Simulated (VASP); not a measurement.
Runs of VASP 6.6.1 on BaSn5. The structure is hexagonal, space group P6/mmm (No. 191). Conventional cell: a = 5.348 Å, b = 5.348 Å, c = 7.067 Å, α = 90.00°, β = 90.00°, γ = 120.00°. Ba (site symmetry 6/mmm) is surrounded by 14 Sn at 3.53 to 3.71 Å. Sn (site symmetry 3m) has 4 Sn at 2.95 to 3.09 Å as nearest neighbours. Sn (site symmetry 6/mmm) has 12 Sn at 3.42 Å and 2 Ba at 3.53 Å as nearest neighbours. The cell is a database's computed one.

```tsv
task	level	spin	cell	cutoff (eV)	pressure (GPa)	largest force (eV/Å)
relaxation of cell and atoms	PBEsol	off	relaxed	600	0.0	-
band structure	r2SCAN	off	P6/mmm, 29.14 Å³/atom	520	1.8	(a)
band structure	PBE	SOC, no magnetisation	P6/mmm, 29.14 Å³/atom	520	2.7	0.10
band structure	PBE	off	P6/mmm, 29.14 Å³/atom	520	2.7	0.10
```

Alike in all rows: potentials or basis VASP PAW PBE potentials, release 64 (Ba_sv, Sn_d); k mesh 9 × 9 × 5; smearing methfessel-paxton 0.1 eV.

Q: Fill in the values left out.

A: (a) 0.09.

Caveats: the PAW data sets were made with another functional, which shifts forces and pressure a little (some runs).

Wall-clock times with 6 atoms in the input: PBEsol cell relaxation, 2.1 min; PBE band structure, 2.3 min; r2SCAN band structure, 11 min; PBE band structure with spin-orbit coupling, 15 min. They ran on 4 MPI ranks of AMD EPYC 9R45 (Zen 5). This isn't a like-for-like benchmark. The hosts were shared, so the times are rough.
